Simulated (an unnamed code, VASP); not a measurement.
# Cross-check of PbO between VASP and the unnamed code, part 2 of 2

Wanted: the spread between two codes on one cell, functional and k mesh. The cell is taken from a series of runs on this material, whose earlier steps may have relaxed, scaled, displaced or heated it; both programs get it as it stands.

VASP 6.6.1 and the unnamed code.

So far. Step 2 (VASP: single point, HSE06): The run ends at a pressure of -2.87 GPa, with forces up to 0.56 eV/Å.

**3. The unnamed code: single point, HSE06**

Level of this step: the unnamed code beside VASP: Kohn-Sham DFT, plane waves, HSE06 (unnamed code).

Unnamed-code runs on PAW files that the input asks for by source.

The same cell, functional and mesh now go to the unnamed code, which takes its cutoff from its data sets.

Contents of input.yaml:

```yaml
crystal:
  lattice:
    - [0.0, 0.0, 5.4517]
    - [5.79079, 0.0, 0.0]
    - [0.0, 6.75512, 0.0]
  atoms:
    - { symbol: Pb, position: [0.752484, 0.474081, 0.304843914] }
    - { symbol: Pb, position: [0.752484, 0.974081, 0.695156086] }
    - { symbol: Pb, position: [0.252484, 0.525919, 0.695156086] }
    - { symbol: Pb, position: [0.252484, 0.025919, 0.304843914] }
    - { symbol: O, position: [0.86705, 0.115667, 0.3981582373] }
    - { symbol: O, position: [0.86705, 0.615667, 0.6018417627] }
    - { symbol: O, position: [0.36705, 0.384333, 0.3981582373] }
    - { symbol: O, position: [0.36705, 0.884333, 0.6018417627] }
kpoints:
  mp_grid: { grid: [2, 2, 2] }
hamiltonian:
  xc: hse06
  pseudopotentials: { kind: paw, source: dft }
scf:
  occupations: { method: fixed }
  n_extra_bands: 6
  lower_state_search: "off"
  convergence: { dr2_threshold: 1.0e-09 }
output:
  eigenvalues: true
```

Started as:

```bash
dft run input.yaml --threads 8 --pin off --max-ram 18432MiB --backend cpu --events-out ev --progress --plain --runs-dir out
```

Numbers of over 12 decimals in the logs are rounded to 6 here.

The log of the run:

```text
scf.n_extra_bands = 6 over 56 filled bands (N_el = 112.0): the run solves 62 bands
exact exchange: scf.exx.singularity resolves to wigner_seitz, which cuts the screened interaction at the faces of the exchange supercell's Wigner-Seitz cell, so that each pair interacts once, at the shortest of its separations (the periodic images that this leaves out come, for a point-like exchange hole, to about 0.001 eV on a filled level). The cut falls within the interaction's reach, and what an exchange supercel [...]
Engine: dft, aarch64-unknown-linux-gnu
Pseudopotentials: kind: paw
Pseudopotential: Pb, paw, valence charge 22, recommended cutoff 580 eV (normal), Pb.paw
Pseudopotential: O, paw, valence charge 6, recommended cutoff 930 eV (normal), O.paw
Functional definition: HSE06
  parameter a = 0.25
  parameter omega = 0.11/bohr
  exchange = pbe_x - a*pbe_x_sr(omega) + a*exact_x_sr(omega)
  correlation = pbe_c
davidson cushion auto → on  (no smearing: the cushion is to keep the highest requested band from converging to the state above it; pin scf.eigensolver.cushion to override)
Crystal: 8 atoms, lattice volume = 213.257 Å³
Basis set: ecut = 930 eV, 13731 PW (Γ)
Bands: 62, of which v1, the nominal top of the filled ones, is band 56 counted from 1 (55 counted from 0)
Symmetry: 4 space group operations
Space group: Pca21 (ITA 29), of the structure as read, at distance tolerance 6.0e-5 Å
k-points: 8
Non-local potential: Pb, projectors of the file, l = 0: 3, l = 1: 3, l = 2: 3, l = 3: 2
Non-local potential: O, projectors of the file, l = 0: 2, l = 1: 2, l = 2: 1
PAW form: soft (Blöchl's): semilocal exchange-correlation on the pseudo side does not see the compensation charge
PAW frozen core: Pb, regenerated for the run's functional, and the local potential with it (the file was generated under x = pbe(κ = 0.804, μ = 0.219515), c = pbe(β = 0.066725))
PAW frozen core: O, regenerated for the run's functional, and the local potential with it (the file was generated under x = pbe(κ = 0.804, μ = 0.219515), c = pbe(β = 0.066725))
PAW one-centre angular grid: Pb, 590 points (default); XC on 64 Gauss nodes
PAW one-centre angular grid: O, 110 points (default); XC on 64 Gauss nodes
Initial density: superposition of atomic densities (chi_scale 0.1, normalization cell, long waves kept (reshape's long-wave potential 0.32 eV rms))
Initial wavefunctions: pseudopotential atomic-orbital guess
Functional: x = pbe(κ = 0.804, μ = 0.219515), c = pbe(β = 0.066725), warm-up for x = pbe(κ = 0.804, μ = 0.219515) + 0.25 (exact − pbe) at short range (hse, ω = 0.207870 Å⁻¹), c = pbe(β = 0.066725); HSE06 as pw.x's `hse` composes it (authors' and Libxc's form: `xc: wpbeh`)
SCF iter   1: F=—  HF=-63441.696270 eV  |F-HF|=—  |Δ(HF+E_count)|=         —  Δρ=3.96e-2  dr2=3.90e0  ethr=1.00e-1  ⟨swp⟩=3.9  Hψ=1303  notcnv=0
preconditioner: auto → none  [insulator: Δε(μ)=2.939 eV  Ē_g=14.984 eV  n_scr=52 (ndim 8)  ℏωp=22.7 eV  f_vac=0.223]
SCF iter   2: F=—  HF=-63441.190593 eV  |F-HF|=—  |Δ(HF+E_count)|=   5.06e-1  Δρ=3.78e-2  dr2=2.16e0  ethr=3.48e-3  ⟨swp⟩=3.5  Hψ=1325  notcnv=0
SCF iter   3: F=—  HF=-63440.970147 eV  |F-HF|=—  |Δ(HF+E_count)|=   2.20e-1  Δρ=1.58e-2  dr2=8.00e-1  ethr=1.93e-3  ⟨swp⟩=3.0  Hψ=1239  notcnv=0
SCF iter   4: F=—  HF=-63440.861657 eV  |F-HF|=—  |Δ(HF+E_count)|=   1.08e-1  Δρ=7.15e-3  dr2=1.32e-1  ethr=7.14e-4  ⟨swp⟩=2.6  Hψ=1110  notcnv=0
iter 5 solved again at ethr=6.50e-6 eV; its pass at ethr=1.18e-4 eV (dr2=7.28e-3 eV) is discarded
SCF iter   5: F=—  HF=-63440.850329 eV  |F-HF|=—  |Δ(HF+E_count)|=   1.13e-2  Δρ=1.68e-3  dr2=7.26e-3  ethr=6.50e-6  ⟨swp⟩=2.8  Hψ=2264  notcnv=0
SCF iter   6: F=-63440.850569 eV  HF=-63440.850480 eV  |F-HF|=8.84e-5  |Δ(HF+E_count)|=   1.52e-4  Δρ=3.79e-4  dr2=1.40e-4  ethr=6.49e-6  ⟨swp⟩=3.0  Hψ=1199  notcnv=0
SCF 1 stopped early in 6 iterations: F = -63440.850569 eV  dr2 = 1.40e-4
  greatest PAW one-centre occupation: 1.000 electrons in one spin orbital (limit 2), on the Pb atom at site 0 (counted from 0), in its partial waves of l = 0
Initial density: handed on by an earlier stage of this run
Initial wavefunctions: those handed on with the density
Functional: x = pbe(κ = 0.804, μ = 0.219515) + 0.25 (exact − pbe) at short range (hse, ω = 0.207870 Å⁻¹), c = pbe(β = 0.066725); HSE06 as pw.x's `hse` composes it (authors' and Libxc's form: `xc: wpbeh`)
Exchange kernel: α = 0.2500, screened, ω = 0.2079 Å⁻¹, Wigner–Seitz truncation, v(0) = 973.3412 eV·Å³, q-mesh 2×2×2, nearest image of the exchange supercell L = 10.90 Å, pair-density grid 40×40×48, without the augmentation charges, whose exchange is taken in its separable form by FFT convolution over the k-point mesh (sized by the pseudopotential files, 60×60×72 at the most), smooth part of the exact exchange by density-matrix convolution
Frozen-core exchange: fock
SCF iter   1: F=—  HF=-63450.654754 eV  |F-HF|=—  |Δ(HF+E_count)|=         —  Δρ=8.08e-3  dr2=1.64e-1  ethr=1.25e-6  ⟨swp⟩=6.4  Hψ=2517  notcnv=0
preconditioner: auto → none  [insulator: Δε(μ)=3.514 eV  Ē_g=16.602 eV  n_scr=52 (ndim 8)  ℏωp=22.7 eV  f_vac=0.277]
SCF iter   2: F=—  HF=-63450.608938 eV  |F-HF|=—  |Δ(HF+E_count)|=   4.58e-2  Δρ=2.06e-3  dr2=1.00e-2  ethr=1.25e-6  ⟨swp⟩=4.0  Hψ=1999  notcnv=0
SCF iter   3: F=—  HF=-63450.644374 eV  |F-HF|=—  |Δ(HF+E_count)|=   3.54e-2  Δρ=1.21e-3  dr2=2.57e-3  ethr=1.25e-6  ⟨swp⟩=4.0  Hψ=1634  notcnv=0
SCF iter   4: F=—  HF=-63450.643648 eV  |F-HF|=—  |Δ(HF+E_count)|=   7.25e-4  Δρ=1.84e-4  dr2=1.16e-4  ethr=1.25e-6  ⟨swp⟩=3.0  Hψ=1374  notcnv=0
SCF iter   5: F=—  HF=-63450.644281 eV  |F-HF|=—  |Δ(HF+E_count)|=   6.33e-4  Δρ=1.88e-4  dr2=7.87e-5  ethr=5.21e-8  ⟨swp⟩=4.1  Hψ=1674  notcnv=0
SCF iter   6: F=-63450.644261 eV  HF=-63450.644262 eV  |F-HF|=7.36e-7  |Δ(HF+E_count)|=   1.90e-5  Δρ=1.71e-5  dr2=2.21e-6  ethr=5.21e-8  ⟨swp⟩=3.0  Hψ=1221  notcnv=0
SCF 2 stopped early in 6 iterations: F = -63450.644261 eV  dr2 = 2.21e-6
  greatest PAW one-centre occupation: 1.000 electrons in one spin orbital (limit 2), on the Pb atom at site 3 (counted from 0), in its partial waves of l = 0
hybrid outer 1: dexx = +4.316e-2 eV, tail = 3.13e-5 eV
Exchange kernel: α = 0.2500, screened, ω = 0.2079 Å⁻¹, Wigner–Seitz truncation, v(0) = 973.3412 eV·Å³, q-mesh 2×2×2, nearest image of the exchange supercell L = 10.90 Å, pair-density grid 40×40×48, without the augmentation charges, whose exchange is taken in its separable form by FFT convolution over the k-point mesh (sized by the pseudopotential files, 60×60×72 at the most), smooth part of the exact exchange by density-matrix convolution
Frozen-core exchange: fock
SCF iter   1: F=—  HF=-63450.644603 eV  |F-HF|=—  |Δ(HF+E_count)|=         —  Δρ=3.29e-5  dr2=2.31e-6  ethr=1.40e-7  ⟨swp⟩=3.6  Hψ=1272  notcnv=0
preconditioner: auto → none  [insulator: Δε(μ)=3.446 eV  Ē_g=16.540 eV  n_scr=52 (ndim 8)  ℏωp=22.7 eV  f_vac=0.284]
SCF iter   2: F=—  HF=-63450.644603 eV  |F-HF|=—  |Δ(HF+E_count)|=   3.59e-7  Δρ=1.46e-5  dr2=4.57e-7  ethr=1.78e-9  ⟨swp⟩=3.2  Hψ=1463  notcnv=0
SCF iter   3: F=—  HF=-63450.644604 eV  |F-HF|=—  |Δ(HF+E_count)|=   1.19e-6  Δρ=8.82e-6  dr2=1.80e-7  ethr=2.67e-10  ⟨swp⟩=4.6  Hψ=1315  notcnv=0  defer=4
iter 4 solved again at ethr=2.09e-12 eV; its pass at ethr=1.52e-10 eV (dr2=2.34e-9 eV) is discarded
SCF iter   4: F=—  HF=-63450.644604 eV  |F-HF|=—  |Δ(HF+E_count)|=   4.36e-8  Δρ=1.31e-6  dr2=7.56e-9  ethr=4.44e-12 (applied; sched 2.09e-12)  ⟨swp⟩=3.0  Hψ=2363  notcnv=0
SCF iter   5: F=—  HF=-63450.644604 eV  |F-HF|=—  |Δ(HF+E_count)|=   5.24e-8  Δρ=1.88e-6  dr2=9.05e-9  ethr=5.95e-12 (applied; sched 2.09e-12)  ⟨swp⟩=5.5  Hψ=1497  notcnv=0  defer=5
SCF iter   6: F=-63450.644604 eV  HF=-63450.644604 eV  |F-HF|=3.57e-10  |Δ(HF+E_count)|=   2.34e-9  Δρ=5.86e-7  dr2=8.74e-10  ethr=5.18e-12 (applied; sched 2.09e-12)  ⟨swp⟩=3.0  Hψ=1338  notcnv=0
SCF 3 converged in 6 iterations: F = -63450.644604 eV  dr2 = 8.74e-10
  greatest PAW one-centre occupation: 1.000 electrons in one spin orbital (limit 2), on the Pb atom at site 1 (counted from 0), in its partial waves of l = 0
hybrid outer 2: dexx = +1.595e-6 eV, tail = 6.15e-9 eV, Δε = 6.77e-4 eV (about 9.04e-6 eV left of the loop's levels)
hybrid SCF converged: 2 outer / 12 inner (+6 warm-up), last move |dexx| = 1.60e-6 eV, tail = 6.15e-9 eV
Stability not checked: this state was not tested for a lower state beside it, because the functional holds exact exchange (a hybrid, or Hartree-Fock), whose exchange loop this test does not read (fock_operator; see scf.lower_state_search)
Free energy (F): -63450.644604 eV
Frozen-core exchange: fock
Harris-Foulkes:  -63450.644604 eV  (|F-HF|=3.57e-10)
Internal energy: -63450.644604 eV  (E = F + TS)
E sigma→0 (E₀):  -63450.644604 eV
Fermi energy:    5.280660 eV
--- Per-component energies (eV) ---
  E_band       = -3487.650269
  E_kinetic    = 4168.582161
  E_local      = -28290.779376  (includes V_loc(G=0)·N_el)
  E_nonlocal   = 5905.417349
  E_hartree    = 9812.523862
  E_xc         = -1047.315936
  E_vxc        = -1280.003010  (∫ρ·V_xc dr)
  E_exx        = -437.938875  (= α·E_x^exact, valence–valence)
  E_paw        = -42484.026790  (= ΣΔE_a)
  E_vpaw       = -2740.037999  (= ΣTr[D̂ρ^β])
  E_aug_tail   = -0.000009  (compensation charges beyond the density's cutoff)
  E_ewald      = -11070.140247
  E_core_change = -6.966742  (= ΣΔE_core)
  E_smearing   = -0.000000  (= −TS)
  E_closure    = 0.000000  (closes the sum)
  Σ components = -63450.644604   (vs F -63450.644604, Δ=7.28e-12)
--- Band table (eV; the first three rows and the last of 8) ---
  k-point 0: bands = [... 52 lower, 4.0241, 4.3726, 4.8270, 5.2807, 9.1518, 9.4688, 9.8863, 10.7812, ... 2 higher]
  k-point 1: bands = [... 52 lower, 4.1057, 4.5557, 4.8121, 4.9283, 9.2490, 9.9386, 10.0033, 10.5861, ... 2 higher]
  k-point 2: bands = [... 52 lower, 4.0514, 4.0514, 4.7621, 4.7621, 10.1907, 10.1907, 10.5521, 10.5521, ... 2 higher]
  k-point 7: bands = [... 52 lower, 4.3417, 4.3417, 4.3417, 4.3417, 8.7262, 8.7262, 8.7262, 8.7262, ... 2 higher]
```

The job ended after 98 s (8 threads of Arm Neoverse V1, shared host; peak memory 14 GiB).

The column dr2 measures how far the density is from self-consistency, as an energy; F and HF (Harris–Foulkes) agree once it is small.

**4. Side by side**

Known differences besides the potentials themselves: exact exchange at q = 0 is treated differently, which shows on coarse meshes; VASP keeps PBE cores, the unnamed code makes them for the functional; fixed occupations in the unnamed code, narrow Gaussian smearing in VASP; the data sets hold 112 valence electrons in the unnamed code (on PAW files that the input asks for by source) and 80 in VASP; the cutoff is 930 eV in the unnamed code and 520 eV in VASP; VASP takes a coarser grid for exact exchange (PRECFOCK = Fast). Total energies have different zeros and are not compared.

Compared:

```
              quantity  unnamed  VASP  difference
gap on the k mesh (eV)   3.446  3.438      +0.008
```

A gap on the mesh is an upper bound, since the band edges may lie between its points; neither run holds spin-orbit coupling, which can move the band edges of a compound of Pb.

**5. Summary of results**

```
difference in gap on the k mesh (single point, HSE06) : 0.0077 eV
```

The difference in gap on the k mesh is 0.0077 eV (single point, HSE06), within the 0.08 eV picked in this series as the mark of a large difference. The data sets hold unlike numbers of valence electrons (112 in the unnamed code and 80 in VASP), so part of the differences may come from the potentials. How closely two codes agree says nothing of how well the functional describes the real material.

[Lines on the potential files, build, host, timing and source positions are cut from VASP's logs without a mark.]

[Logs are printed without paths, hosts, clocks, repeated set-up lines and the standing remarks that a program may print on its own settings, such as how far it seeks lower states.]

[Hosts, paths, dates, database ids (printed as entryN), source tags and the programs' standing remarks are cut or masked in the printed files.]

[VASP runs that did not converge can be left out without a line of their own.]
